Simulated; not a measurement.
# Ge: melt and quench

Aim: for Ge, make an amorphous cell by melting and quenching in short dynamics.

Method: DFT PBE, scalar-relativistic, plane waves, PAW.

3 further runs of the same task are left out: 1 that didn't finish, 2 set aside as unsound or not needed.

## 1. Starting point

The cell holds 24 atoms (Ge24): a = 8.265 Å, b = 8.102 Å, c = 7.886 Å, α = 91.22°, β = 90.58°, γ = 91.38°.

It is the last frame of an earlier stage of the same melt, run at 800 K.

Structure file:

```cif
data_structure
_symmetry_space_group_name_H-M 'P 1'
_symmetry_Int_Tables_number 1
_cell_length_a 8.2650
_cell_length_b 8.1018
_cell_length_c 7.8857
_cell_angle_alpha 91.216
_cell_angle_beta 90.582
_cell_angle_gamma 91.381
_cell_volume 527.74
loop_
_atom_site_label
_atom_site_type_symbol
_atom_site_fract_x
_atom_site_fract_y
_atom_site_fract_z
_atom_site_occupancy
Ge1 Ge 0.01393 0.45021 0.92015 1
Ge2 Ge 0.64272 0.18354 0.59719 1
Ge3 Ge 0.01189 0.10727 0.92094 1
Ge4 Ge 0.31280 0.57378 0.71457 1
Ge5 Ge 0.31516 0.20996 0.74210 1
Ge6 Ge 0.96998 0.76819 0.82124 1
Ge7 Ge 0.85169 0.70337 0.28208 1
Ge8 Ge 0.66537 0.94843 0.32092 1
Ge9 Ge 0.39862 0.78533 0.98454 1
Ge10 Ge 0.44023 0.89649 0.67959 1
Ge11 Ge 0.41596 0.31789 0.38629 1
Ge12 Ge 0.12649 0.92652 0.55252 1
Ge13 Ge 0.32541 0.00040 0.27172 1
Ge14 Ge 0.29904 0.45481 0.05094 1
Ge15 Ge 0.61509 0.54776 0.65581 1
Ge16 Ge 0.08763 0.82958 0.11388 1
Ge17 Ge 0.93602 0.11302 0.26815 1
Ge18 Ge 0.78534 0.36128 0.13563 1
Ge19 Ge 0.70830 0.95029 0.94734 1
Ge20 Ge 0.65423 0.62471 0.98551 1
Ge21 Ge 0.34509 0.60848 0.35027 1
Ge22 Ge 0.88797 0.47529 0.51545 1
Ge23 Ge 0.48852 0.17697 0.07516 1
Ge24 Ge 0.12628 0.27335 0.48827 1
```

## 2. Dynamics at 300 K

One k point, a Fermi-Dirac width of 0.050 eV and a fixed cell.

Contents of input.yaml:

```yaml
crystal:
  lattice:
    - [8.264353, -0.098809, -0.041505]
    - [-0.098809, 8.100727, -0.085049]
    - [-0.041505, -0.085049, 7.885176]
  atoms:
    - { symbol: Ge, position: [0.0139331154, 0.4502100431, 0.9201482771] }
    - { symbol: Ge, position: [0.6427228043, 0.1835419215, 0.5971894844] }
    - { symbol: Ge, position: [0.011894456, 0.1072739134, 0.9209405047] }
    - { symbol: Ge, position: [0.3128032293, 0.5737777294, 0.7145737562] }
    - { symbol: Ge, position: [0.3151639548, 0.2099628811, 0.7421048884] }
    - { symbol: Ge, position: [0.9699755991, 0.7681897845, 0.8212363206] }
    - { symbol: Ge, position: [0.8516877014, 0.7033697604, 0.2820777218] }
    - { symbol: Ge, position: [0.6653716192, 0.948430539, 0.3209229766] }
    - { symbol: Ge, position: [0.3986177526, 0.7853338546, 0.9845365966] }
    - { symbol: Ge, position: [0.4402338727, 0.8964891829, 0.6795909099] }
    - { symbol: Ge, position: [0.4159627356, 0.317889256, 0.3862855568] }
    - { symbol: Ge, position: [0.1264864268, 0.9265208533, 0.5525199764] }
    - { symbol: Ge, position: [0.3254083512, 0.0003980584, 0.2717156398] }
    - { symbol: Ge, position: [0.2990358959, 0.4548051075, 0.0509364012] }
    - { symbol: Ge, position: [0.6150926419, 0.5477589025, 0.6558063169] }
    - { symbol: Ge, position: [0.0876326153, 0.8295769357, 0.1138847791] }
    - { symbol: Ge, position: [0.9360244906, 0.1130231443, 0.2681523966] }
    - { symbol: Ge, position: [0.7853381424, 0.3612766891, 0.1356252851] }
    - { symbol: Ge, position: [0.7083010711, 0.9502877329, 0.9473383057] }
    - { symbol: Ge, position: [0.6542269541, 0.6247086794, 0.9855144974] }
    - { symbol: Ge, position: [0.345088786, 0.6084845926, 0.3502680927] }
    - { symbol: Ge, position: [0.8879720254, 0.4752890363, 0.5154515353] }
    - { symbol: Ge, position: [0.4885184608, 0.1769697715, 0.0751579855] }
    - { symbol: Ge, position: [0.12627616, 0.273347987, 0.4882700937] }
  symmetry: { detect: false }
basis:
  ecutwfc: 420
kpoints:
  mp_grid: { grid: [1, 1, 1], shift: [0.25, 0.25, 0.25] }
hamiltonian:
  xc: pbe
scf:
  occupations: { method: fermi_dirac, width: 0.05 }
  lower_state_search: "off"
  convergence: { dr2_threshold: 1.0e-06 }
output:
  forces: true
  stress: true
md:
  timestep: 3.0
  n_steps: 72
  ensemble: nvt_langevin
  friction: 0.03
  temperature: 300.0
  initial_velocities: maxwell_boltzmann
  seed: 1570
```

Started as:

```sh
$ dft run input.yaml --threads 2 --pin off --max-ram 5120MiB --backend cpu --events-out ev --progress --plain --runs-dir out
```

What it wrote, cut to the lines that bear on the results:

```text
Warning: scf.convergence.dr2_threshold = 1e-6 eV is looser than this run's default, which is 1e-7 eV or tighter. The error in the forces grows as the threshold's square root, so leave the key out unless less accurate forces are enough
Warning: output.stress: scf.convergence.dr2_threshold = 1e-6 eV is looser than the 2.4e-9 eV advised for a printed stress (1e-10 eV for each atom of the cell: 24). What an SCF threshold leaves in a stress goes as its square root, and in the free energy as the threshold itself, and one [...]
Warning: RAYON_NUM_THREADS=2 ignored (pool sized by the plan → 2); use --threads N
[...]
Pseudopotentials: kind: paw
Pseudopotential: Ge, paw, valence charge 14, recommended cutoff 420 eV (normal), Ge.paw
Functional definition: PBE
[...]
Crystal: 24 atoms, lattice volume = 527.740 Å³
Basis set: ecut = 420 eV, 10325 PW (Γ), exchange–correlation on 120×120×108 points (8 copies of the dense FFT grid, shifted against one another)
Bands: 202, of which v1, the nominal top of the filled ones, is band 168 counted from 1 (167 counted from 0)
Symmetry: 1 space group operations
k-points: 1
[...]
SCF iter   1: F=—  HF=-103071.264694 eV  |F-HF|=—  |Δ(HF+E_count)|=         —  Δρ=5.99e-3  dr2=7.24e-1  ethr=1.77e-3  ⟨swp⟩=5.0  Hψ=667  notcnv=0  defer=15
[...]
md step     0: t =     0.00 fs  T =   287.5 K  F+E_penalty+E_count = -103071.11851790 eV  E_kin = 0.891894 eV  P_inst = 0.3033 GPa  (8 SCF iters)
[...]
md step     2: t =     6.00 fs  T =   248.2 K  F+E_penalty+E_count = -103071.16344894 eV  E_kin = 0.769986 eV  P_inst = 0.2830 GPa  (5 SCF iters)
[...]
md step     4: t =    12.00 fs  T =   287.1 K  F+E_penalty+E_count = -103071.20689148 eV  E_kin = 0.890574 eV  P_inst = 0.2797 GPa  (5 SCF iters)
[...]
md step     6: t =    18.00 fs  T =   277.1 K  F+E_penalty+E_count = -103071.24811657 eV  E_kin = 0.859537 eV  P_inst = 0.2266 GPa  (4 SCF iters)
[...]
md step     8: t =    24.00 fs  T =   273.2 K  F+E_penalty+E_count = -103071.30227220 eV  E_kin = 0.847652 eV  P_inst = 0.1859 GPa  (4 SCF iters)
md step     9: t =    27.00 fs  T =   319.8 K  F+E_penalty+E_count = -103071.32826883 eV  E_kin = 0.992121 eV  P_inst = 0.1933 GPa  (4 SCF iters)
```

## 3. More of the same log: Langevin dynamics at 300 K from the last frame before

Output, continued, cut to the lines that bear on the results:

```text
md step    10: t =    30.00 fs  T =   308.3 K  F+E_penalty+E_count = -103071.34796197 eV  E_kin = 0.956425 eV  P_inst = 0.1705 GPa  (5 SCF iters)
[...]
md step    25: t =    75.00 fs  T =   228.0 K  F+E_penalty+E_count = -103071.30509154 eV  E_kin = 0.707213 eV  P_inst = 0.3895 GPa  (4 SCF iters)
[...]
md step    40: t =   120.00 fs  T =   305.5 K  F+E_penalty+E_count = -103071.39911763 eV  E_kin = 0.947712 eV  P_inst = 0.7159 GPa  (6 SCF iters)
[...]
md step    55: t =   165.00 fs  T =   261.5 K  F+E_penalty+E_count = -103071.67423478 eV  E_kin = 0.811151 eV  P_inst = 0.4804 GPa  (4 SCF iters)
[...]
md step    70: t =   210.00 fs  T =   328.3 K  F+E_penalty+E_count = -103071.82502846 eV  E_kin = 1.018581 eV  P_inst = 0.5772 GPa  (6 SCF iters)
md step    71: t =   213.00 fs  T =   327.9 K  F+E_penalty+E_count = -103071.82729966 eV  E_kin = 1.017069 eV  P_inst = 0.5851 GPa  (5 SCF iters)
[...]
SCF converged after 6 iterations
Free energy (F): -103071.836161 eV
[...]
E sigma→0 (E₀):  -103071.825191 eV
Entropy (-TS):   -0.021940 eV (-0.914 meV/atom)
Fermi energy:    8.755926 eV
[...]
--- Forces (eV/Å), atoms counted from 1 ---
  atom   1  Ge     0.23124878     0.06593026    -0.27469749
  atom   2  Ge    -0.06341732     0.16339478    -0.52574633
  atom   3  Ge     0.59237870     0.15198282    -0.01195451
  atom   4  Ge    -0.04296635    -0.06356600    -0.47267769
  atom   5  Ge     0.03534608    -0.13110120     0.32248781
  atom   6  Ge     0.35098642     0.14545933     0.57483706
  atom   7  Ge    -0.11942510    -0.48134704     0.23835773
  atom   8  Ge    -0.49162483     0.06657004    -0.09834666
[...]
--- Stress (GPa, compression-positive) ---
        2.038298      -0.275982      -0.655935
       -0.275982      -1.188920      -0.202539
       -0.655934      -0.202539       0.305198
  P = ⅓ Tr σ = 0.3849 GPa (3.849 kbar)
--- MD trajectory: 72 steps, t = 0.0 → 216.0 fs ---
  final state: T = 326.3 K   F+E_penalty+E_count = -103071.83616051 eV   E_kin = 1.012212 eV
```

It took 4.6 min on 2 threads of AMD EPYC 9R14 (Zen 4), shared host; peak memory 0.96 GiB.

## 4. What the atoms did

The trajectory, every 4 steps (energies from step 0); msd is the mean square displacement from the start, the centre of mass held:

| time (fs) | T (K) | potential energy change (meV/atom) | pressure (GPa) | msd Ge (Å²) |
| --- | --- | --- | --- | --- |
| 0.0 | 288 | 0.0 | 0.3 | 0.000 |
| 12.0 | 287 | -3.7 | 0.3 | 0.001 |
| 24.0 | 273 | -7.7 | 0.2 | 0.004 |
| 36.0 | 387 | -10.9 | 0.2 | 0.009 |
| 48.0 | 380 | -12.0 | 0.2 | 0.015 |
| 60.0 | 353 | -11.5 | 0.2 | 0.023 |
| 72.0 | 263 | -8.4 | 0.4 | 0.031 |
| 84.0 | 249 | -7.8 | 0.5 | 0.035 |
| 96.0 | 315 | -11.4 | 0.6 | 0.038 |
| 108.0 | 303 | -12.4 | 0.7 | 0.041 |
| 120.0 | 305 | -11.7 | 0.7 | 0.045 |
| 132.0 | 269 | -14.3 | 0.7 | 0.049 |
| 144.0 | 295 | -17.8 | 0.6 | 0.052 |
| 156.0 | 243 | -21.6 | 0.5 | 0.055 |
| 168.0 | 271 | -24.1 | 0.5 | 0.057 |
| 180.0 | 306 | -26.1 | 0.5 | 0.060 |
| 192.0 | 296 | -28.5 | 0.5 | 0.065 |
| 204.0 | 342 | -29.8 | 0.6 | 0.069 |
| 216.0 | 326 | -29.9 | 0.6 | 0.072 |

time (fs), T (K) and a bar:
```
      0.0        288 ############
      9.0        230 
     18.0        277 ##########
     27.0        320 ##################
     39.0        377 #############################
     48.0        380 ##############################
     57.0        338 ######################
     66.0        313 #################
     75.0        228 
     84.0        249 ####
     93.0        327 ####################
    102.0        366 ###########################
    114.0        329 ####################
    123.0        265 #######
    132.0        269 ########
    141.0        272 #########
    150.0        274 #########
    159.0        275 #########
    168.0        271 ########
    177.0        295 #############
    189.0        261 ######
    198.0        326 ###################
    207.0        308 ################
    216.0        326 ###################
```

Bonds that form or break, judged by distance (formed within 1.15 times the sum of covalent radii and held on average over 12 fs, broken when stretched by half; pairs already stretched at the start don't count as bonds):

| time (fs) | bond | event |
| --- | --- | --- |
| 198.0 | Ge6–Ge22 | forms |

Pair distribution over the second half of the run:

| r (Å) | g Ge–Ge |
| --- | --- |
| 0.68 | 0.00 |
| 0.84 | 0.00 |
| 1.00 | 0.00 |
| 1.16 | 0.00 |
| 1.32 | 0.00 |
| 1.48 | 0.00 |
| 1.64 | 0.00 |
| 1.80 | 0.00 |
| 1.96 | 0.00 |
| 2.12 | 0.00 |
| 2.28 | 0.00 |
| 2.44 | 0.70 |
| 2.60 | 2.46 |
| 2.76 | 2.52 |
| 2.92 | 1.66 |
| 3.08 | 1.24 |
| 3.24 | 0.90 |
| 3.40 | 1.06 |
| 3.56 | 1.22 |
| 3.72 | 1.00 |
| 3.88 | 0.70 |

First peaks of g(r) (not always the tallest), and, where a minimum follows, the mean number of second-named atoms round a first-named one up to the next minimum:

| pair | peak (Å) | height | minimum (Å) | neighbours |
| --- | --- | --- | --- | --- |
| Ge–Ge | 2.68 | 2.8 | - | - |

## 5. Positions and forces

Positions (Å) and forces (eV/Å):

```xyz
24
Lattice="8.264 -0.099 -0.042 -0.099 8.101 -0.085 -0.042 -0.085 7.885" Properties=species:S:1:pos:R:3:forces:R:3 pbc="T T T" time_fs=54.0 T=366 dE=-0.2752
Ge    0.044    3.487    7.220   -0.077   -0.251    0.402
Ge    5.276    1.387    4.770   -0.120   -0.005   -0.297
Ge    0.101    0.733    7.276   -0.230    0.171   -0.132
Ge    2.513    4.663    5.568   -0.363    0.457   -0.201
Ge    2.506    1.668    5.751    0.053   -0.093    0.350
Ge    7.748    5.890    6.298    0.071   -0.255   -0.946
Ge    6.966    5.498    2.183    0.443    0.302   -0.487
Ge    5.373    7.481    2.342    0.084    0.376    0.156
Ge    3.077    6.362    7.677    0.709   -0.958    0.231
Ge    3.526    7.334    5.256    0.346   -0.008    0.133
Ge    3.412    2.374    3.116   -0.235    0.203   -0.433
Ge    1.020    7.413    4.364   -0.555   -0.132    0.515
Ge    2.703   -0.137    2.196    0.318    0.201   -0.203
Ge    2.614    3.598    0.385   -0.305    0.249   -0.151
Ge    5.031    4.280    5.134    0.159   -0.269    0.054
Ge    0.628    6.810    0.779   -0.172   -0.357    0.388
Ge    7.669    0.837    2.004   -0.133   -0.034    0.269
Ge    6.464    2.967    1.072    0.064   -0.048   -0.025
Ge    5.737    7.593    7.438   -0.059    0.216   -0.220
Ge    5.428    4.976    7.634   -0.503    0.180   -0.006
Ge    2.743    5.016    2.781   -0.157    0.022    0.088
Ge    7.232    3.775    4.000    0.184   -0.288    0.520
Ge    4.191    1.473    0.497    0.180    0.459    0.218
Ge    0.822    2.129    3.805    0.299   -0.138   -0.224
24
Lattice="8.264 -0.099 -0.042 -0.099 8.101 -0.085 -0.042 -0.085 7.885" Properties=species:S:1:pos:R:3:forces:R:3 pbc="T T T" time_fs=108.0 T=303 dE=-0.2985
Ge    0.001    3.330    7.358    0.368    0.126   -0.041
Ge    5.332    1.433    4.809   -0.202    0.002   -0.353
Ge    0.030    0.659    7.320   -0.132    0.064   -0.103
Ge    2.441    4.702    5.581   -0.601    0.095   -0.071
Ge    2.588    1.574    5.703   -0.448    0.533    0.328
Ge    7.674    5.834    6.196    0.316   -0.442   -0.533
Ge    6.983    5.478    2.159   -0.237    0.354   -0.264
Ge    5.293    7.627    2.310    0.090   -0.626    0.611
Ge    3.047    6.258    7.667    0.241   -0.484    0.604
Ge    3.537    7.320    5.350    0.791   -0.094    0.061
Ge    3.363    2.336    3.158   -0.052    0.145   -0.660
Ge    1.089    7.380    4.458   -0.906   -0.049    0.226
Ge    2.720   -0.174    2.155   -0.153    0.146   -0.308
Ge    2.617    3.650    0.430   -0.336   -0.166   -0.228
Ge    4.955    4.326    5.064    0.150   -0.247    0.129
Ge    0.535    6.767    0.790    0.348   -0.103    0.016
Ge    7.463    0.842    2.032    0.802    0.408    0.116
Ge    6.408    2.989    1.028    0.157    0.230    0.474
Ge    5.719    7.565    7.443    0.032    0.324   -0.492
Ge    5.329    4.989    7.601   -0.240   -0.080    0.020
Ge    2.651    5.057    2.889   -0.127   -0.009   -0.075
Ge    7.208    3.766    4.078    0.318   -0.170    0.360
Ge    4.341    1.524    0.572   -0.733    0.275    0.029
Ge    0.743    2.134    3.705    0.554   -0.234    0.155
24
Lattice="8.264 -0.099 -0.042 -0.099 8.101 -0.085 -0.042 -0.085 7.885" Properties=species:S:1:pos:R:3:forces:R:3 pbc="T T T" time_fs=162.0 T=257 dE=-0.5432
Ge    0.000    3.291    7.482    0.723    0.069   -0.440
Ge    5.220    1.523    4.894   -0.002   -0.252   -0.340
Ge   -0.016    0.604    7.254    0.420   -0.021    0.201
Ge    2.406    4.745    5.515   -0.127    0.068    0.458
Ge    2.548    1.627    5.708   -0.383    0.164    0.337
Ge    7.687    5.777    6.042    0.118   -0.390    0.140
Ge    7.004    5.543    2.174   -0.305    0.160    0.157
Ge    5.243    7.644    2.441    0.469   -0.250    0.253
Ge    3.144    6.169    7.722   -0.163   -0.246    0.162
Ge    3.631    7.328    5.423    0.180    0.158    0.079
Ge    3.411    2.396    3.140   -0.057    0.140   -0.602
Ge    0.967    7.425    4.563   -0.060    0.107    0.072
Ge    2.671   -0.233    1.982   -0.005    0.298    0.294
Ge    2.584    3.705    0.456   -0.368   -0.280   -0.164
Ge    5.067    4.291    5.002   -0.785    0.077    0.634
Ge    0.590    6.645    0.814   -0.129    0.287   -0.552
Ge    7.468    0.927    2.042    0.124   -0.043   -0.011
Ge    6.357    3.053    0.998   -0.193    0.125    0.745
Ge    5.818    7.590    7.477   -0.526    0.572   -0.223
Ge    5.363    5.089    7.657    0.211   -0.670   -0.389
Ge    2.633    5.050    2.977    0.006    0.187   -0.504
Ge    7.311    3.747    4.122    0.722   -0.311   -0.310
Ge    4.240    1.594    0.672   -0.225   -0.034   -0.301
Ge    0.849    2.041    3.666    0.354    0.086    0.305
24
Lattice="8.264 -0.099 -0.042 -0.099 8.101 -0.085 -0.042 -0.085 7.885" Properties=species:S:1:pos:R:3:forces:R:3 pbc="T T T" time_fs=216.0 T=326 dE=-0.7176
Ge    0.060    3.220    7.449    0.231    0.066   -0.275
Ge    5.109    1.416    4.873   -0.063    0.163   -0.526
Ge   -0.014    0.526    7.205    0.592    0.152   -0.012
Ge    2.448    4.806    5.548   -0.043   -0.064   -0.473
Ge    2.415    1.669    5.787    0.035   -0.131    0.322
Ge    7.655    5.638    5.919    0.351    0.145    0.575
Ge    7.006    5.656    2.182   -0.119   -0.481    0.238
Ge    5.374    7.630    2.559   -0.492    0.067   -0.098
Ge    3.206    6.086    7.704   -0.186   -0.234    0.933
Ge    3.646    7.343    5.518   -0.168    0.351   -0.460
Ge    3.408    2.427    3.028    0.018    0.268    0.072
Ge    0.915    7.457    4.617    0.277    0.001    0.138
Ge    2.625   -0.109    1.900    0.402   -0.240    0.347
Ge    2.552    3.678    0.470   -0.337    0.095   -0.120
Ge    5.127    4.265    5.266   -0.478   -0.574   -0.516
Ge    0.608    6.668    0.820    0.045    0.041   -0.549
Ge    7.512    0.897    2.124   -0.024    0.004   -0.249
Ge    6.422    2.965    1.058   -0.335    0.311    0.461
Ge    5.803    7.676    7.426   -0.696    0.138    0.331
Ge    5.476    5.057    7.608    0.315   -0.218    0.791
Ge    2.623    5.097    2.876   -0.042    0.191   -0.034
Ge    7.454    3.759    4.165   -0.025   -0.559   -0.777
Ge    4.131    1.638    0.617    0.639   -0.008   -0.425
Ge    0.973    1.943    3.646    0.100    0.517    0.305
```

## 6. The stages side by side

Means over the second half of each stage, earlier sessions' stages included (the first, hottest stages at a lower cutoff are left out); the pressure holds its kinetic part:

| thermostat (K) | duration (fs) | mean T (K) | mean P (GPa) | mean potential energy over the last stage (meV/atom) | largest msd at the end (Å²) | wall time |
| --- | --- | --- | --- | --- | --- | --- |
| 2200 | 216 | 2215 | 5.5 | 142 | 0.53 | 5.7 min |
| 1300 | 141 | 1242 | 2.3 | 99 | 0.24 | 3.4 min |
| 800 | 147 | 756 | 0.6 | 42 | 0.11 | 3.2 min |
| 300 | 216 | 290 | 0.6 | 0 | 0.07 | 4.6 min |

## 7. Results

```
                               quantity                          value
                          300 K: length               72 steps of 3 fs
300 K: temperature, first and last step                  288 and 326 K
        300 K: temperature, second half  mean 290 K, from 226 to 358 K
```

In words: Against a set 300 K the second half averages 290 K with a spread of 30 K (in equilibrium 24 atoms would scatter by about 50 K, over a far longer run). The thermostat is lowered by 1900 K within 504 fs (some 4×10^15 K/s), far faster than any real quench. In the hottest stage of the table the atoms move only 0.53 Å² in mean square, too little to forget where they started, so this is no equilibrated liquid. 216 fs on 24 atoms is far too short and small for converged averages.
